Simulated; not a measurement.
The system is FeO2.

```
CELL_PARAMETERS angstrom
1.49585 0.86363 4.92114
-1.49585 0.86363 4.92114
0.00000 -1.72726 4.92114
ATOMIC_POSITIONS crystal
Fe 0.50000 0.50000 0.50000
O 0.23208 0.23208 0.23208
O 0.76792 0.76792 0.76792
```

The cell comes from a database or a generator and needn't be the stable form of this composition.

Base run:

| Item | Value |
| --- | --- |
| Program | unnamed code |
| Functional | LDA |
| Potentials or basis | built-in PAW |
| Cutoff | 420 eV (not typed: the program's choice for these potentials) |
| k mesh | 10 × 10 × 10 |
| Occupations | fermi-dirac, width 0.05 eV |
| Spin | collinear spin, ferromagnetic start |
| Starting moments | [3.0, 0.0, 0.0] μB |
| Hubbard terms | Fe d U = 1 eV |

Its results: band gap on the k mesh none (metal or under the smearing width); pressure -28.7 GPa; net moment 2.00 μB per cell; site moments Fe +1.82; O -0.00 μB; largest force 1.992 eV/Å.

**Question.** After a change of settings the same cell gave: band gap on the k mesh 0.55 eV, indirect (least direct gap 0.83 eV); pressure -24.3 GPa; net moment 2.00 μB per cell; site moments Fe +2.11; O -0.16 μB; largest force 1.740 eV/Å. Which change was it?
A. hubbard terms from Fe d U = 1 eV to none; hubbard projectors from ortho-atomic (the default) to none
B. hubbard terms from Fe d U = 1 eV to Fe d U = 6 eV
C. hubbard terms from Fe d U = 1 eV to Fe d U = 3 eV

**Answer.** C.

Caveats: the magnetic or orbital state may not be the lowest; a cell with one magnetic atom can't hold antiferromagnetic order, which such compounds often take; the PAW data sets come from PBE, with cores solved anew for the run's functional, which leaves a small shift of forces and pressure; forces of over 1 eV/Å show positions far from the minimum, so gaps and moduli don't describe the material at rest; the density of states is complete only up to the lowest level of the last band computed; the pressure on the cell as given is tens of GPa (some runs).

Cost: 7 timed runs behind this (inputs of 3 atoms) needed 19 s to 6.3 min of wall time each (median 2.7 min), on 2 threads of Arm Neoverse V1. Launch command: `dft run input.yaml --threads 2 --pin off --max-ram 5632MiB --backend cpu --events-out ev --progress --plain --runs-dir out`. The hosts were shared, so the times are rough. The program was a development build.
